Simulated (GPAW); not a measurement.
Write an ASE script for GPAW 26.7.0 that does the following.

| Quantity | Value |
| --- | --- |
| Task | dielectric tensor |
| Functional | LDA |
| Potentials or basis | the program's PAW data sets (release 1.2.1) made for this functional |
| Cutoff | 500 eV |
| Basis | pw |
| k mesh | 6 × 6 × 3 |
| Occupations | fermi-dirac, width 0.001 eV |
| Spin | no spin polarisation |
| Response ecut | 80 eV |
| Maxiter | 150 |
| Response k mesh | 6 × 6 × 3 |
| Response bands | 62 |
| Kernels | ["RPA"] |
| Coarser k mesh | 6 × 6 × 3 |

The system is PtS.

```
Pt S
1.0
     3.49446    0.00000    0.00000
     0.00000    3.49446    0.00000
     0.00000    0.00000    6.11629
Pt S
2 2
Direct
  0.00000 0.50000 0.00000
  0.50000 0.00000 0.50000
  0.00000 0.00000 0.25000
  0.00000 0.00000 0.75000
```

The cell comes from a database or a generator and needn't be the stable form of this composition.

These files were run (other wordings do the same):

run.py

```python
import numpy as np
from ase import Atoms
from ase.dft.bandgap import bandgap
from ase.io import write
from gpaw import GPAW, PW
from gpaw.response.df import DielectricFunction

atoms = Atoms(['Pt', 'Pt', 'S', 'S'],
              cell=[[3.49446173, 0.0, 0.0],
                    [0.0, 3.49446173, 0.0],
                    [0.0, 0.0, 6.11629389]],
              scaled_positions=[[0.0, 0.5, 0.0],
                                [0.5, 0.0, 0.5],
                                [0.0, 0.0, 0.25],
                                [0.0, 0.0, 0.75]],
              pbc=True)

calc = GPAW(mode=PW(500),
            xc='LDA',
            kpts={'size': (6, 6, 3), 'gamma': True},
            occupations={'name': 'fermi-dirac', 'width': 0.001},
            nbands=39,
            convergence={'density': 1e-06},
            maxiter=150,
            txt='gpaw.txt')
atoms.calc = calc
energy = atoms.get_potential_energy()
calc.write('gs.gpw')
write('result.traj', atoms)
print(f'Energy: {energy:.6f} eV')
print('Fermi level:', round(calc.get_fermi_level(), 4), 'eV')
print(f'Gap: {bandgap(calc)[0]:.4f} eV, direct: {bandgap(calc, direct=True)[0]:.4f} eV')

for size in [(6, 6, 3)]:
    name = 'x'.join(str(n) for n in size)
    dense = calc.fixed_density(kpts={'size': size, 'gamma': True},
                               nbands=68, convergence={'bands': 62, 'eigenstates': 1e-7},
                               update_fermi_level=True, txt=f'dense-{name}.txt')
    dense.write(f'{name}.gpw', mode='all')
    df = DielectricFunction(f'{name}.gpw', frequencies=np.array([0.0]), hilbert=False, eta=0.001,
                            ecut=80, nbands=62, intraband=False, txt=f'df-{name}.txt')
    for xc in ['RPA']:
        for direction in ['x', 'y', 'z', [0, 1, 1], [1, 0, 1], [1, 1, 0]]:
            e0, e = df.get_macroscopic_dielectric_constant(xc=xc, direction=direction)
            print(f'{name} {xc} {direction}: {e0:.4f} without, {e:.4f} with local fields')
```

Potentials or basis: the program's PAW data sets (release 1.2.1) made for this functional, pw.

Command:

```sh
$ OMP_NUM_THREADS=1 python run.py
```

It gave:

```
Band gap on the k mesh                  : 0.30 eV, direct
Electronic dielectric tensor (diagonal) : 14.06, 14.06, 17.08
```

Caveat: the gap is small at this level, which inflates the dielectric constant; the long-wavelength limit can be off by several per cent where d states take part; spin-orbit coupling is left out, which moves the levels of the heavy elements; an odd mesh through Γ misses points on the zone boundary, where band edges often lie.

It took 3.8 min on 1 thread of Intel(R) Xeon(R) Processor @ 2.50GHz (Skylake/Cascade Lake), on a shared host, peak memory 0.43 GiB.
